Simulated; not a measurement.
## Polymorphs of BaGe3

Level of theory: DFT PBE, scalar-relativistic, plane waves, PAW. Settings: cutoff 420 eV, Γ-centred meshes no coarser than 0.19 Å⁻¹ for metals and 0.3 Å⁻¹ for insulators (2π included), Gaussian smearing.

Temperature and zero-point effects are left out. Only the structures computed here compete, so a lower one can exist. For metals, differences of a few meV/atom aren't resolved. No run is spin-polarised.

```csv
#,started from,space group,atoms,V (Å³/atom),ΔE (meV/atom),gap on mesh (eV)
1,database cell,P6_3/mmc (No. 194),8,25.9,0,0.00
2,database cell,I4/mmm (No. 139),16,25.0,66,0.00
3,Cu3Au (L1_2) type,Pm-3m (No. 221),4,25.0,333,0.00
4,TiAl3 (D0_22) type,I4/mmm (No. 139),4,25.1,391,0.00
5,BiF3 (D0_3) type,Fm-3m (No. 225),4,25.5,454,0.00
```

The lowest structure: Space group P6_3/mmc (No. 194), hexagonal, a = 6.927 Å, c = 4.996 Å. Ba has 12 Ge at 3.49–3.51 Å; Ge has 2 Ge at 2.66 Å and 4 Ge at 2.93 Å. Its energy against the elements is -0.39 eV/atom. Energies over the elements count from the lowest elemental structures computed at the same level, with no empirical corrections.

```xyz
8
Lattice="6.9267 0.0000 0.0000 -3.4633 5.9987 0.0000 0.0000 0.0000 4.9958" Properties=species:S:1:pos:R:3 pbc="T T T"
Ba    3.4633    1.9996    1.2489
Ba    0.0000    3.9991    3.7468
Ge    3.4633    4.4630    3.7468
Ge    1.3299    0.7678    3.7468
Ge    5.5968    0.7678    3.7468
Ge    0.0000    1.5356    1.2489
Ge    2.1334    5.2309    1.2489
Ge   -2.1334    5.2309    1.2489
```

The second: Space group I4/mmm (No. 139), tetragonal, a = 7.881 Å, c = 12.877 Å. Around Ba on Wyckoff site e (2 atoms of the primitive cell) lie 12 Ge at 3.49–3.69 Å (next Ba at 4.06 Å); Ba on Wyckoff site d (2 atoms of the primitive cell) is coordinated by 12 Ge at 3.46–3.48 Å and 4 Ba at 4.06 Å; Ge on Wyckoff site i (4 atoms of the primitive cell) is coordinated by 1 Ge at 2.52 Å and 4 Ge at 2.84 Å; around Ge on Wyckoff site m (8 atoms of the primitive cell) lie 1 Ge at 2.57 Å and 4 Ge at 2.83–2.84 Å.

Run times: 9 of the runs behind this took 1.4 s to 5.4 min of wall time each (median 46 s), on 1 to 4 threads of various Arm Neoverse and Intel Xeon processors (where recorded). Launch command of the longest: `dft run input.yaml --threads 1 --pin off --max-ram 2560MiB --backend cpu --events-out ev --progress --plain --runs-dir out`. Some hosts were shared with other jobs. The program was a development build.
